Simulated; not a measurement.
A relaxed cell of Ga2AsP is given with its symmetry left out. The cell was found from a structure generator's guess, not taken from experiment.

Theory: DFT PBE, scalar-relativistic, plane waves, PAW. Cutoff 420 eV, Γ-centred mesh, Gaussian smearing, no spin polarisation.

```xyz
4
Lattice="3.3432 0.0000 0.0000 -1.6716 2.8953 0.0000 0.0000 0.0000 8.9579" Properties=species:S:1:pos:R:3 pbc="T T T"
Ga    0.0000    1.9302    3.2492
Ga    0.0000    1.9302    0.5535
P     1.6716    0.9651    7.4560
As    0.0000    1.9302    6.0210
```

Formation energies are uncorrected and refer to the elements' standard structures at the same level. The references include black phosphorus.

(1) Find its symmetry and describe it.

(2) What is its formation energy per atom?

(3) Is it a metal?

## Answers

(1) P3m1 (No. 156). Conventional cell: a = 3.343 Å, c = 8.958 Å. Ga on its first site has 1 Ga at 2.70 Å, 1 As at 2.77 Å and 6 Ga at 3.34 Å; Ga on its second site has 1 Ga at 2.70 Å, 3 P at 2.82 Å, 6 Ga at 3.34 Å and 1 As at 3.49 Å; P is surrounded by 3 As at 2.41 Å and 3 Ga at 2.82 Å; around As lie 3 P at 2.41 Å, 1 Ga at 2.77 Å, 6 As at 3.34 Å and 1 Ga at 3.49 Å.

(2) +0.21 eV/atom. A positive value: parting into the elements would lower its energy.

(3) Yes, bands cross the Fermi level on the 18×18×6 mesh.

The last run used an 18×18×6 mesh (in the run's order of axes) for its 4-atom cell and Gaussian smearing of 0.10 eV. The reference forms of As and P are held partly by dispersion forces, which this level lacks. Symmetry constrained the relaxation, so the result can be a saddle point. Another cell of Ga2AsP relaxed alike, in R3m (a Materials Project cell), lies 0.60 eV/atom lower, so this cell isn't the stable form at this level.

Wall times with 4 atoms in the input, where recorded: PBE single point, 7.6 s; PBE cell relaxation (3 runs), 2.9 to 5.1 min each. They ran on one thread of Intel Xeon Platinum 8259CL (Skylake/Cascade Lake). Launch command: `dft run input.yaml --threads 1 --pin off --max-ram 2560MiB --backend cpu --events-out ev --progress --plain --runs-dir out`. Each time covers all that its run computed. The hosts were shared with other jobs. The program was a development build.
